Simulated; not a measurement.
# Ge3N4: one candidate structure

Where does Ge3N4 go from the start given, structure listed in a database for this formula (P31c, No. 159)?

Program: an electronic-structure code. Level of theory: DFT PBE, scalar-relativistic, plane waves, PAW. These are calculated values, not measurements.

### Step 1. The starting structure

It takes space group P31c (No. 159, trigonal). The conventional cell has a = 8.223 Å, b = 8.223 Å, c = 5.946 Å, α = 90.00°, β = 90.00°, γ = 120.00°. Ge (site symmetry 1) is surrounded by 4 N at 1.83 to 1.85 Å. Ge (site symmetry 1) has 4 N at 1.84 to 1.85 Å as nearest neighbours. Around N (site symmetry 1) lie 3 Ge at 1.83 to 1.85 Å. N (site symmetry 1) is surrounded by 3 Ge at 1.84 to 1.85 Å. Around N (site symmetry 3) lie 3 Ge at 1.84 Å.

Structure file:

```
Ge N
1.0
     8.22337    0.00000    0.00000
    -4.11169    7.12165    0.00000
     0.00000    0.00000    5.94597
Ge N
12 16
Direct
  0.16762 0.25337 0.02372
  0.48860 0.57099 0.72691
  0.25337 0.16762 0.52372
  0.08239 0.51140 0.72691
  0.91761 0.42901 0.22691
  0.83238 0.08575 0.52372
  0.74663 0.91425 0.02372
  0.51140 0.08239 0.22691
  0.42901 0.91761 0.72691
  0.91425 0.74663 0.52372
  0.57099 0.48860 0.22691
  0.08575 0.83238 0.02372
  0.68012 0.99682 0.77015
  0.00318 0.68330 0.77015
  0.61163 0.65644 0.99924
  0.04481 0.38837 0.99924
  0.31988 0.31670 0.27015
  0.95519 0.34356 0.49924
  0.68330 0.00318 0.27015
  0.00000 0.00000 0.02443
  0.34356 0.95519 0.99924
  0.31670 0.31988 0.77015
  0.99682 0.68012 0.27015
  0.65644 0.61163 0.49924
  0.00000 0.00000 0.52443
  0.66667 0.33333 0.16549
  0.38837 0.04481 0.49924
  0.33333 0.66667 0.66549
```

### Step 2. Quick check of gap, pressure and forces

File input.yaml:

```yaml
crystal:
  lattice:
    - [8.2233710353, 0.0, 0.0]
    - [-4.1116855176, 7.1216482213, 0.0]
    - [0.0, 0.0, 5.94597379]
  atoms:
    - { symbol: Ge, position: [0.16762055, 0.25336992, 0.02372279] }
    - { symbol: Ge, position: [0.48860189, 0.57098709, 0.72691243] }
    - { symbol: Ge, position: [0.25336992, 0.16762055, 0.52372279] }
    - { symbol: Ge, position: [0.0823852, 0.51139811, 0.72691243] }
    - { symbol: Ge, position: [0.9176148, 0.42901291, 0.22691243] }
    - { symbol: Ge, position: [0.83237945, 0.08574937, 0.52372279] }
    - { symbol: Ge, position: [0.74663008, 0.91425063, 0.02372279] }
    - { symbol: Ge, position: [0.51139811, 0.0823852, 0.22691243] }
    - { symbol: Ge, position: [0.42901291, 0.9176148, 0.72691243] }
    - { symbol: Ge, position: [0.91425063, 0.74663008, 0.52372279] }
    - { symbol: Ge, position: [0.57098709, 0.48860189, 0.22691243] }
    - { symbol: Ge, position: [0.08574937, 0.83237945, 0.02372279] }
    - { symbol: "N", position: [0.68012396, 0.99682475, 0.77015335] }
    - { symbol: "N", position: [0.00317525, 0.68329921, 0.77015335] }
    - { symbol: "N", position: [0.61162608, 0.656436, 0.99923872] }
    - { symbol: "N", position: [0.04480992, 0.38837392, 0.99923872] }
    - { symbol: "N", position: [0.31987604, 0.31670079, 0.27015335] }
    - { symbol: "N", position: [0.95519008, 0.343564, 0.49923872] }
    - { symbol: "N", position: [0.68329921, 0.00317525, 0.27015335] }
    - { symbol: "N", position: [0.0, 0.0, 0.02443343] }
    - { symbol: "N", position: [0.343564, 0.95519008, 0.99923872] }
    - { symbol: "N", position: [0.31670079, 0.31987604, 0.77015335] }
    - { symbol: "N", position: [0.99682475, 0.68012396, 0.27015335] }
    - { symbol: "N", position: [0.656436, 0.61162608, 0.49923872] }
    - { symbol: "N", position: [0.0, 0.0, 0.52443343] }
    - { symbol: "N", position: [0.66666667, 0.33333333, 0.16549071] }
    - { symbol: "N", position: [0.38837392, 0.04480992, 0.49923872] }
    - { symbol: "N", position: [0.33333333, 0.66666667, 0.66549071] }
basis:
  ecutwfc: 420
kpoints:
  mp_grid: { grid: [3, 3, 4] }
hamiltonian:
  xc: pbe
scf:
  occupations: { method: gaussian, width: 0.1 }
  lower_state_search: "off"
output:
  forces: true
  stress: true
  eigenvalues: true
```

Launch:

```console
dft run input.yaml --threads 4 --pin off --max-ram 10240MiB --backend cpu --events-out ev --progress --plain --runs-dir out
```

Output, shortened:

```text
Warning: RAYON_NUM_THREADS=4 ignored (pool sized by the plan → 4); use --threads N
[...]
Pseudopotentials: kind: paw
Pseudopotential: Ge, paw, valence charge 14, recommended cutoff 420 eV (normal), Ge.paw
Pseudopotential: N, paw, valence charge 5, recommended cutoff 420 eV (normal), N.paw
Functional definition: PBE
[...]
Crystal: 28 atoms, lattice volume = 348.220 Å³
Basis set: ecut = 420 eV, 6769 PW (Γ), exchange–correlation on 120×120×80 points (8 copies of the dense FFT grid, shifted against one another)
Bands: 152, of which v1, the nominal top of the filled ones, is band 124 counted from 1 (123 counted from 0)
Symmetry: 6 space group operations
Space group: P31c (ITA 159), of the structure as read, at distance tolerance 7.0e-5 Å
k-points: 10 of 36 (time reversal used)
[...]
SCF iter   1: F=—  HF=-57683.922745 eV  |F-HF|=—  |Δ(HF+E_count)|=         —  Δρ=1.88e-3  dr2=1.06e-2  ethr=1.77e-3  ⟨swp⟩=5.2  Hψ=5589  notcnv=0  defer=40
[...]
SCF iter   9: F=-57683.911986 eV  HF=-57683.911986 eV  |F-HF|=7.23e-9  |Δ(HF+E_count)|=   5.82e-8  Δρ=1.54e-6  dr2=8.36e-9  ethr=4.03e-11  ⟨swp⟩=4.8  Hψ=4032  notcnv=0
[...]
SCF converged after 9 iterations
Free energy (F): -57683.911986 eV
[...]
E sigma→0 (E₀):  -57683.911986 eV
Fermi energy:    9.803714 eV
[...]
--- Forces (eV/Å), atoms counted from 1 ---
  atom   1  Ge    -0.04306061     0.00119200     0.00205300
  atom   2  Ge     0.04171634     0.06888226    -0.00355553
  atom   3  Ge     0.02256261    -0.03669558     0.00205300
  atom   4  Ge     0.03879562    -0.07056854    -0.00355553
  atom   5  Ge     0.04171634    -0.06888226    -0.00355553
  atom   6  Ge     0.02049800     0.03788758     0.00205300
  atom   7  Ge     0.02049800    -0.03788758     0.00205300
  atom   8  Ge    -0.08051196    -0.00168628    -0.00355553
[...]
--- Stress (GPa, compression-positive) ---
        5.637067       0.000000       0.000000
        0.000000       5.637067      -0.000000
        0.000000      -0.000000       5.723164
  P = ⅓ Tr σ = 5.6658 GPa (56.658 kbar)
--- Band table (eV; the first three rows and the last of 10) ---
[...]
```

Run time: 12 s. Hardware: 4 threads of Intel Xeon Platinum 8488C (Sapphire Rapids), shared host; peak memory 1.4 GiB.

Read-out: pressure 5.7 GPa, largest force 0.19 eV/Å, gap on this mesh 2.26 eV. Stress or forces are large, so a loose relaxation on a coarse mesh comes first.

### Step 3. Coarse relaxation

input.yaml, as its differences from that of step 2:

```diff
@@ -47 +47,6 @@
   eigenvalues: true
+relax:
+  adjacent_minimum: "off"
+  f_tol: 0.04
+  max_steps: 70
+  cell: { stress_tol: 0.4 }
```

Launch:

```console
dft run input.yaml --threads 4 --pin off --max-ram 10240MiB --backend cpu --events-out ev --progress --plain --runs-dir out
```

Output:

```text
Warning: RAYON_NUM_THREADS=4 ignored (pool sized by the plan → 4); use --threads N
Engine: dft, x86_64-unknown-linux-gnu
Pseudopotentials: kind: paw
Pseudopotential: Ge, paw, valence charge 14, recommended cutoff 420 eV (normal), Ge.paw
Pseudopotential: N, paw, valence charge 5, recommended cutoff 420 eV (normal), N.paw
Functional definition: PBE
  parameter kappa = 0.804
  parameter beta = 0.06672455060314922
  exchange = pbe_x(kappa = kappa, mu = beta*pi^2/3)
  correlation = pbe_c(beta = beta)
Crystal: 28 atoms, lattice volume = 348.220 Å³
Basis set: ecut = 420 eV, 6769 PW (Γ), exchange–correlation on 120×120×80 points (8 copies of the dense FFT grid, shifted against one another)
Bands: 152, of which v1, the nominal top of the filled ones, is band 124 counted from 1 (123 counted from 0)
Symmetry: 6 space group operations
Space group: P31c (ITA 159), of the structure as read, at distance tolerance 7.0e-5 Å
k-points: 10 of 36 (time reversal used)
Non-local potential: Ge, projectors of the file, l = 0: 2, l = 1: 2, l = 2: 3, l = 3: 1
Non-local potential: N, projectors of the file, l = 0: 2, l = 1: 2, l = 2: 1
PAW form: soft (Blöchl's): semilocal exchange-correlation on the pseudo side does not see the compensation charge
PAW one-centre angular grid: Ge, 590 points (default); XC on 64 Gauss nodes
PAW one-centre angular grid: N, 110 points (default); XC on 64 Gauss nodes
Initial density: superposition of atomic densities (neutral atoms: chi_scale 0, normalization atom), corrected by the library's trained network
Initial wavefunctions: pseudopotential atomic-orbital guess
Functional: x = pbe(κ = 0.804, μ = 0.2195149727645171), c = pbe(β = 0.06672455060314922)
SCF iter   1: F=—  HF=-57683.922745 eV  |F-HF|=—  |Δ(HF+E_count)|=         —  Δρ=1.88e-3  dr2=1.06e-2  ethr=1.77e-3  ⟨swp⟩=5.2  Hψ=5589  notcnv=0  defer=40
preconditioner: auto → Resta (q_TF=auto, 2.578 Å⁻¹)  ε∞=3.1  [insulator: Δε(μ)=2.290 eV  Ē_g=21.479 eV  σ=0.100 eV  W_gap=1.00  n_scr=106 (ndim 8)  ℏωp=31.3 eV  f_vac=0.083  D(μ)=0.00/eV (n_scr^D=0)  ε∞_Penn≈3.1]
SCF iter   2: F=—  HF=-57683.911307 eV  |F-HF|=—  |Δ(HF+E_count)|=   1.14e-2  Δρ=9.94e-4  dr2=2.85e-3  ethr=4.27e-6  ⟨swp⟩=2.0  Hψ=2990  notcnv=0  defer=45
SCF iter   3: F=—  HF=-57683.911663 eV  |F-HF|=—  |Δ(HF+E_count)|=   3.56e-4  Δρ=4.61e-4  dr2=8.32e-4  ethr=1.15e-6  ⟨swp⟩=2.0  Hψ=2547  notcnv=0  defer=45
SCF iter   4: F=—  HF=-57683.911877 eV  |F-HF|=—  |Δ(HF+E_count)|=   2.14e-4  Δρ=1.49e-4  dr2=9.39e-5  ethr=3.35e-7  ⟨swp⟩=2.0  Hψ=1923  notcnv=0  defer=45
SCF iter   5: F=—  HF=-57683.911976 eV  |F-HF|=—  |Δ(HF+E_count)|=   9.89e-5  Δρ=6.30e-5  dr2=1.59e-5  ethr=3.79e-8  ⟨swp⟩=2.0  Hψ=2553  notcnv=0  defer=45
SCF iter   6: F=—  HF=-57683.911983 eV  |F-HF|=—  |Δ(HF+E_count)|=   7.17e-6  Δρ=2.11e-5  dr2=2.01e-6  ethr=6.41e-9  ⟨swp⟩=2.0  Hψ=2553  notcnv=0  defer=45
SCF iter   7: F=—  HF=-57683.911985 eV  |F-HF|=—  |Δ(HF+E_count)|=   1.99e-6  Δρ=8.91e-6  dr2=3.64e-7  ethr=8.10e-10  ⟨swp⟩=2.0  Hψ=2553  notcnv=0  defer=45
SCF iter   8: F=—  HF=-57683.911986 eV  |F-HF|=—  |Δ(HF+E_count)|=   2.54e-7  Δρ=5.61e-6  dr2=1.12e-7  ethr=4.03e-11  ⟨swp⟩=11.9  Hψ=6404  notcnv=0
SCF iter   9: F=-57683.911986 eV  HF=-57683.911986 eV  |F-HF|=7.07e-9  |Δ(HF+E_count)|=   5.73e-8  Δρ=1.57e-6  dr2=8.66e-9  ethr=4.03e-11  ⟨swp⟩=5.0  Hψ=4312  notcnv=0
SCF 1 converged in 9 iterations: F = -57683.911986 eV  dr2 = 8.66e-9
relax step   1: F+E_penalty+E_count = -57683.91198569 eV  Δ(F+E_penalty+E_count) = +0.000e0 eV  max|allowed force component| = 1.894e-1 eV/Å  Δτ_max = 0.0000 Å  P = +5.666 GPa  Ω = 348.220 Å³  (9 SCF iters, dr2 threshold 1.00e-7 eV, accepted)
[... 13 lines left out ...]
relax step   2: F+E_penalty+E_count = -57684.04333894 eV  Δ(F+E_penalty+E_count) = -1.314e-1 eV  max|allowed force component| = 1.085e-1 eV/Å  Δτ_max = 0.0074 Å  P = +2.103 GPa  Ω = 354.589 Å³  energy of the carried Pulay correction = -1.742e-2 eV  (6 SCF iters, dr2 threshold 2.80e-6 eV, accepted)
[... 11 lines left out ...]
relax step   3: F+E_penalty+E_count = -57684.05958700 eV  Δ(F+E_penalty+E_count) = -1.625e-2 eV  max|allowed force component| = 3.229e-2 eV/Å  Δτ_max = 0.0043 Å  P = +0.109 GPa  Ω = 358.291 Å³  energy of the carried Pulay correction = -2.740e-2 eV  (6 SCF iters, dr2 threshold 2.80e-6 eV, accepted)
[... 11 lines left out ...]
relax step   4: F+E_penalty+E_count = -57684.09104497 eV  Δ(F+E_penalty+E_count) = -3.146e-2 eV  max|allowed force component| = 3.263e-2 eV/Å  Δτ_max = 0.0000 Å  P = +0.246 GPa  Ω = 358.291 Å³  stress off target by 2.51e-1 GPa  SCF on the basis re-selected at this cell (its energy is not comparable with the rows above)  (6 SCF iters)
basis re-selected at this cell: Δ(F+E_penalty+E_count) = -3.146e-2 eV, ΔP = +0.137 GPa vs the last step (what re-selecting the basis moved, of the pressure what is left beyond the Pulay correction that the steps carried, after the strain that the cell walked since its last selection, with what the two solves' SCF thresholds leave and, on support functions, any second-order correction that the steps lacked; it is no measure of the basis error at this ecutwfc). The dense FFT grid was sized anew with the basis: this SCF ran on 60×60×45 points, the steps before it on 60×60×40, so part of this shift can come from that change (see relax.cell in the input reference). This SCF's stress stands 2.51e-1 GPa from its target on what of the cell is left free (relax.cell.stress_tol is 4.00e-1 GPa) and its largest allowed force component is 3.26e-2 eV/Å (relax.f_tol is 4.00e-2 eV/Å): within both
SCF converged after 6 iterations
Free energy (F): -57684.091045 eV
Harris-Foulkes:  -57684.091045 eV  (|F-HF|=4.51e-9)
Internal energy: -57684.091045 eV  (E = F + TS)
E sigma→0 (E₀):  -57684.091045 eV
Fermi energy:    9.271789 eV
--- Per-component energies (eV) ---
  E_band       = -1724.830793
  E_kinetic    = 3438.267475
  E_local      = -33869.282682  (includes V_loc(G=0)·N_el)
  E_nonlocal   = 5813.432336
  E_hartree    = 14518.667315
  E_xc         = -1858.413670
  E_vxc        = -1987.502639  (∫ρ·V_xc dr)
  E_paw        = -26334.184353  (= ΣΔE_a)
  E_vpaw       = -4157.095112  (= ΣTr[D̂ρ^β])
  E_aug_tail   = 0.003986  (compensation charges beyond the density's cutoff)
  E_ewald      = -19392.581451
  E_smearing   = -0.000000  (= −TS)
  E_closure    = 0.000000  (closes the sum)
  Σ components = -57684.091045   (vs F -57684.091045, Δ=0.00e0)
--- Forces (eV/Å), atoms counted from 1 ---
  atom   1  Ge     0.00299302    -0.00204572    -0.00200021
  atom   2  Ge     0.00404164     0.00292502     0.01401916
  atom   3  Ge    -0.00326816     0.00156917    -0.00200021
  atom   4  Ge     0.00051232    -0.00496268     0.01401916
  atom   5  Ge     0.00404164    -0.00292502     0.01401916
  atom   6  Ge     0.00027514    -0.00361489    -0.00200021
  atom   7  Ge     0.00027514     0.00361489    -0.00200021
  atom   8  Ge    -0.00455397    -0.00203766     0.01401916
  atom   9  Ge    -0.00455397     0.00203766     0.01401916
  atom  10  Ge     0.00299302     0.00204572    -0.00200021
  atom  11  Ge     0.00051232     0.00496268     0.01401916
  atom  12  Ge    -0.00326816    -0.00156917    -0.00200021
  atom  13  N     -0.00032335     0.00409463     0.00821557
  atom  14  N     -0.00338438    -0.00232734     0.00821557
  atom  15  N      0.00402816    -0.00072825    -0.01105217
  atom  16  N     -0.00264476    -0.00312436    -0.01105217
  atom  17  N     -0.00338438     0.00232734     0.00821557
  atom  18  N      0.00402816     0.00072825    -0.01105217
  atom  19  N     -0.00032335    -0.00409463     0.00821557
  atom  20  N     -0.00000000    -0.00000000     0.00509217
  atom  21  N     -0.00138339     0.00385261    -0.01105217
  atom  22  N      0.00370773    -0.00176729     0.00821557
  atom  23  N      0.00370773     0.00176729     0.00821557
  atom  24  N     -0.00264476     0.00312436    -0.01105217
  atom  25  N      0.00000000     0.00000000     0.00509217
  atom  26  N      0.00000000     0.00000000    -0.03263452
  atom  27  N     -0.00138339    -0.00385261    -0.01105217
  atom  28  N      0.00000000    -0.00000000    -0.03263452
  max |Σ_I F_I| component: 9.41e-6 eV/Å
--- Stress (GPa, compression-positive) ---
        0.251248       0.000000       0.000000
        0.000000       0.251248       0.000000
        0.000000       0.000000       0.234564
  P = ⅓ Tr σ = 0.2457 GPa (2.457 kbar)
--- Band table (eV; the first three rows and the last of 10) ---
  k-point 0: bands = ["-16.1997", "-16.1817", "-16.1732", "-16.1732", "-16.1716", "-16.1457", "-16.1457", "-16.1340", "-16.1135", "-16.1135", "-16.1106", "-16.0980", "-16.0980", "-16.0897", "-16.0854", "-16.0854", "-16.0639", "-16.0639", "-16.0490", "-16.0392", "-16.0392", "-16.0392", "-16.0226", "-16.0132", "-16.0132", "-16.0118", "-16.0118", "-16.0062", "-16.0062", "-16.0017", "-15.9929", "-15.9908", "-15.9908", "-15.9893", "-15.9836", "-15.9780", "-15.9744", "-15.9744", "-15.9719", "-15.9719", "-15.9627", "-15.9452", "-15.9452", "-15.9422", "-15.9316", "-15.9316", "-15.9291", "-15.9291", "-15.8929", "-15.8908", "-15.8908", "-15.8824", "-15.8785", "-15.8785", "-15.8623", "-15.8623", "-15.8580", "-15.8580", "-15.8548", "-15.8501", "-9.1324", "-7.6711", "-7.6711", "-7.2067", "-7.2067", "-7.1121", "-7.0831", "-6.8663", "-5.8543", "-5.8543", "-5.6577", "-5.6577", "-5.5284", "-5.4803", "-5.3960", "-5.2655", "-1.3639", "-1.3639", "-0.9132", "-0.9132", "0.5785", "0.6677", "0.6677", "0.7560", "0.8354", "1.4373", "1.4373", "2.7259", "2.8773", "2.8773", "2.9990", "3.2525", "3.3391", "3.3391", "3.6016", "3.6016", "4.3453", "4.3453", "4.4175", "4.4175", "4.7539", "4.7539", "4.9996", "5.1555", "5.1555", "5.1791", "5.6670", "5.8171", "5.8171", "6.1390", "6.6569", "6.6569", "6.8141", "7.0689", "7.1590", "7.4034", "7.4034", "7.5454", "7.5454", "7.6760", "7.6760", "7.7181", "7.8787", "8.2508", "10.2448", "11.9268", "11.9268", "12.0620", "12.0620", "12.4932", "12.4932", "12.5846", "13.3527", "13.7633", "13.8159", "13.8159", "13.8312", "14.3543", "14.3543", "15.0339", "15.1558", "15.5452", "15.5452", "15.6148", "15.8082", "15.8082", "16.0672", "16.0672", "16.1045", "16.1648", "16.2341", "16.2341"]
[... 3 lines left out ...]
--- Relaxed structure (3 steps of the walk, 3 accepted, 1 SCFs on fresh bases) ---
  F+E_penalty+E_count = -57684.09104497 eV   max|allowed force component| = 3.263e-2 eV/Å   (the final SCF, on the basis selected at the relaxed cell)
  cell:  # Å, volume = 358.2907 Å³
    - [8.30136717514583, -2.9141391811299266e-11, -2.047007651920191e-29]
    - [-4.150683587547678, 7.1891948598331235, 4.093774416219463e-29]
    - [-1.4800291930734803e-29, 2.5633945022580537e-29, 6.003516008157349]
  atoms:
    - { symbol: Ge, position: [0.1675724679942816, 0.25339305224084624, 0.02329973214589648] }
    - { symbol: Ge, position: [0.48879046652728453, 0.5714762373143869, 0.7275312477488737] }
    - { symbol: Ge, position: [0.25339305224084624, 0.16757246799428166, 0.5232997321458964] }
    - { symbol: Ge, position: [0.08268577078710229, 0.5112095334727154, 0.7275312477488737] }
    - { symbol: Ge, position: [0.9173142292128977, 0.4285237626856129, 0.2275312477488735] }
    - { symbol: Ge, position: [0.8324275320057184, 0.0858205842465646, 0.5232997321458964] }
    - { symbol: Ge, position: [0.7466069477591536, 0.9141794157534353, 0.02329973214589648] }
    - { symbol: Ge, position: [0.5112095334727154, 0.0826857707871023, 0.2275312477488735] }
    - { symbol: Ge, position: [0.428523762685613, 0.9173142292128976, 0.7275312477488737] }
    - { symbol: Ge, position: [0.9141794157534353, 0.7466069477591538, 0.5232997321458964] }
    - { symbol: Ge, position: [0.571476237314387, 0.4887904665272847, 0.2275312477488735] }
    - { symbol: Ge, position: [0.08582058424656458, 0.8324275320057184, 0.02329973214589648] }
    - { symbol: N, position: [0.6796835693634216, 0.9958423641997256, 0.7693201229311583] }
    - { symbol: N, position: [0.004157635800274562, 0.6838412051636962, 0.7693201229311583] }
    - { symbol: N, position: [0.6116835783152912, 0.6564247748715324, 0.9998204705805076] }
    - { symbol: N, position: [0.04474119655624123, 0.3883164216847087, 0.9998204705805076] }
    - { symbol: N, position: [0.32031643063657844, 0.316158794836304, 0.26932012293115837] }
    - { symbol: N, position: [0.9552588034437588, 0.3435752251284675, 0.49982047058050755] }
    - { symbol: N, position: [0.683841205163696, 0.004157635800274543, 0.26932012293115837] }
    - { symbol: N, position: [-1.0718512531448925e-20, -4.485652982313519e-21, 0.024085835843963763] }
    - { symbol: N, position: [0.34357522512846744, 0.9552588034437588, 0.9998204705805076] }
    - { symbol: N, position: [0.31615879483630394, 0.32031643063657844, 0.7693201229311583] }
    - { symbol: N, position: [0.9958423641997255, 0.6796835693634213, 0.26932012293115837] }
    - { symbol: N, position: [0.6564247748715324, 0.6116835783152912, 0.49982047058050755] }
    - { symbol: N, position: [-1.0718512531448582e-20, -4.4856529823138985e-21, 0.5240858358439637] }
    - { symbol: N, position: [0.6666666666666666, 0.33333333333333326, 0.1660054539367286] }
    - { symbol: N, position: [0.3883164216847087, 0.04474119655624126, 0.49982047058050755] }
    - { symbol: N, position: [0.3333333333333332, 0.6666666666666665, 0.6660054539367285] }
```

Run time: 53 s. Hardware: 4 threads of Intel Xeon Platinum 8488C (Sapphire Rapids), shared host; peak memory 1.5 GiB.

Step by step:

| step | E - E(step 1) (eV/cell) | largest force component (eV/Å) | pressure (GPa) | volume (Å³) |
| --- | --- | --- | --- | --- |
| 1 | 0.0000 | 0.1894 | 5.67 | 348.22 |
| 2 | -0.1314 | 0.1085 | 2.10 | 354.59 |
| 3 | -0.1476 | 0.0323 | 0.11 | 358.29 |
| 4 | -0.1791 | 0.0326 | 0.25 | 358.29 |

Step 1 is the start. Step 4 repeats the geometry before it on a plane-wave basis chosen anew for that cell, so its energy need not be comparable with the rows above.

|  | before | after | change |
| --- | --- | --- | --- |
| a (Å) | 8.223 | 8.301 | +0.9 % |
| b (Å) | 8.223 | 8.301 | +0.9 % |
| c (Å) | 5.946 | 6.004 | +1.0 % |
| volume (Å³/atom) | 12.44 | 12.80 | +2.9 % |
| shortest distance (Å) | 1.826 | 1.844 | +1.0 % |
| space group (0.01 Å) | P31c | P31c | same |

The run keeps the 6 symmetry operations of the start, so it could not have lowered the symmetry.

(Continued in part 2 of 2.)
